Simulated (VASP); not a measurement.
Crystal: TaSe2.

```
CELL_PARAMETERS angstrom
3.50985 0.00000 0.00000
-1.75492 3.03962 0.00000
0.00000 0.00000 6.59960
ATOMIC_POSITIONS crystal
Ta 0.00000 0.00000 0.00000
Se 0.33333 0.66667 0.24661
Se 0.66667 0.33333 0.75339
```

The cell is a database's computed one.

Base run:

| Item | Value |
| --- | --- |
| Program | VASP 6.6.1 |
| Functional | PBE |
| Potentials or basis | VASP PAW PBE potentials, release 54 (Ta_pv, Se) |
| Cutoff | 520 eV |
| k mesh | 9 × 9 × 4 |
| Occupations | fermi-dirac, width 0.05 eV |
| Spin | no spin polarisation |

Its results: pressure 1.4 GPa; largest force 0.332 eV/Å.

The run is repeated on the same cell with these changes: potentials or basis from VASP PAW PBE potentials, release 54 (Ta_pv, Se) to VASP PAW PBE potentials, release 54 (Ta, Se); cutoff from 520 eV to 500 eV; further incar settings from ALGO = Normal; EDIFF = 1e-06 to ALGO = Fast; EDIFF = 1e-07; NBANDS = 16; valence electrons from 23 to 17. What comes out?

Pressure 0.9 GPa; largest force 0.270 eV/Å.

Caveats: this functional lacks dispersion, which binds the layers, so the pressure and a relaxed spacing across them are unreliable.

Of two timed runs behind this (PBE band structure; inputs of 3 atoms), the shorter needed 62 s of wall time and the longer 69 s, on one MPI rank of AMD EPYC 9R45 (Zen 5). Launch command: `mpirun -np 1 vasp_std > vasp.out`. The hosts were shared, so the times are rough.
